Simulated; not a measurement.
**119Sn Mössbauer parameters in Rb₂Si₃SnO₉**

Cell: a Materials Project structure (computed, not necessarily an observed phase), atoms as given.

Space group P6_3/m (No. 176); a = 7.0982, c = 10.1976 Å, γ = 120.00°.

| site | Wyckoff | site symmetry | x | y | z |
| --- | --- | --- | --- | --- | --- |
| Rb | 4f | 3.. | 0.6667 | 0.3333 | 0.5608 |
| Si | 6h | m.. | 0.7553 | 0.1395 | 0.2500 |
| Sn | 2b | -3.. | 0.0000 | 0.0000 | 0.5000 |
| O13 | 12i | 1 | 0.2217 | 0.9644 | 0.8860 |
| O25 | 6h | m.. | 0.0887 | 0.5910 | 0.7500 |

One atom of each set is listed.

Computed with an electronic-structure code: DFT, r2SCAN, plane waves and PAW, scalar-relativistic, 500 eV cutoff, Γ-centred 4×4×3 k-points, Fermi–Dirac smearing 0.02 eV.

Isomer shifts (against SnO₂) follow from the electron density at the nucleus, δ = α(ρ − ρ₀), with α = 0.093 mm s⁻¹ a₀³ and ρ₀ = 183072.84 a₀⁻³ from a line fitted to 8 measured compounds at this level of theory (rms miss 0.14 mm/s). ΔE_Q = ½eQV_zz(1 + η²/3)^½ with Q = -0.132 b for the 23.9 keV state.

Task: Where do the absorption lines lie?

Result: Sn (2 atoms a cell): δ = -0.24, |ΔE_Q| = 0.19 mm/s, a doublet too narrow to resolve, seen as one line at -0.24 mm/s.

At this cell the principal stresses reach 5 GPa in size with r2SCAN, which can matter for small gradients. The largest force is 0.4 eV/Å, so the atoms aren't at the calculated equilibrium and relaxing them would move these values. Without spin–orbit coupling (the program notes it for Sn) the gradients can shift by some per cent, and by up to a factor of two, as the program warns. With these PAW files V_zz is typically within 2 to 3 % of all-electron values, but misses above 10 % occur on Sn.

Run time: the run behind this (30 atoms in its input) took 90 s of wall time on one thread of Arm Neoverse V2. The command was `dft run input.yaml --threads 1 --pin off --max-ram 2560MiB --backend cpu --events-out ev --progress --plain --runs-dir out`. The host was shared, and the program was a development build.
